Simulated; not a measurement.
## Two states of FeBiO$_{3}$

```yaml
crystal:
  lattice:
    - [2.79877, -1.61587, 9.26109]
    - [-2.79877, 1.61587, 4.63055]
    - [2.79877, 4.84760, 0.00000]
  atoms:
    - { symbol: Bi, position: [0.00000, 0.00000, 0.00000] }
    - { symbol: Bi, position: [0.50000, 0.00000, 0.50000] }
    - { symbol: Bi, position: [0.00000, 0.50000, 0.50000] }
    - { symbol: Bi, position: [0.50000, 0.50000, 0.00000] }
    - { symbol: Fe, position: [0.22120, 0.22120, 0.00000] }
    - { symbol: Fe, position: [0.72120, 0.22120, 0.50000] }
    - { symbol: Fe, position: [0.22120, 0.72120, 0.50000] }
    - { symbol: Fe, position: [0.72120, 0.72120, 0.00000] }
    - { symbol: O, position: [0.16980, 0.52330, 0.22750] }
    - { symbol: O, position: [0.66980, 0.52330, 0.72750] }
    - { symbol: O, position: [0.23280, 0.39730, 0.70950] }
    - { symbol: O, position: [0.73280, 0.39730, 0.20950] }
    - { symbol: O, position: [0.46030, 0.94230, 0.06300] }
    - { symbol: O, position: [0.96030, 0.94230, 0.56300] }
    - { symbol: O, position: [0.16980, 0.02330, 0.27250] }
    - { symbol: O, position: [0.66980, 0.02330, 0.77250] }
    - { symbol: O, position: [0.23280, 0.89730, 0.79050] }
    - { symbol: O, position: [0.73280, 0.89730, 0.29050] }
    - { symbol: O, position: [0.46030, 0.44230, 0.43700] }
    - { symbol: O, position: [0.96030, 0.44230, 0.93700] }
```

The numbers come from plane-wave PAW DFT: PBE, with U_eff = 1.43 eV on Fe d (all-electron-ortho-atomic projectors), 420 eV, 3×4×3 (shifted by 0.5, 0.5, 0.5 steps) k points, fermi-dirac occupations (width 0.1 eV). Nothing was relaxed.

State A: Fe5 up, Fe6 up, Fe7 up, Fe8 down (collinear spin). State B: Fe5 down, Fe6 down, Fe7 up, Fe8 up (collinear spin).

Q: Compare the two self-consistent states.

A: State B is lower by 34.1 meV an atom at zero smearing; in free energy at this smearing B lies -32.9 meV an atom from A.

```json
{"state": "A", "free energy (meV/atom)": "32.9", "largest moment in a small sphere (μB)": "3.75", "net moment (μB/cell)": "9.87", "gap on mesh (eV)": "0.38", "pressure (GPa)": "3.5", "largest force (eV/Å)": "0.46"}
{"state": "B", "free energy (meV/atom)": "0.0", "largest moment in a small sphere (μB)": "3.62", "net moment (μB/cell)": "0.00", "gap on mesh (eV)": "1.59", "pressure (GPa)": "2.6", "largest force (eV/Å)": "0.39"}
```

Origin: a database entry at a rescaled volume. Caveats: an odd or shifted mesh can miss the band edges, so this level's true gap may be smaller; no spin-orbit coupling, which can shift this gap by tenths of an eV; gaps of Fe, Co and Ni magnets come out low on these datasets.

Run times: of two timed runs behind this (inputs of 20 atoms), the shorter took 1.7 min of wall time and the longer 1.8 min, on 4 threads (processor not recorded). The program was a development build.
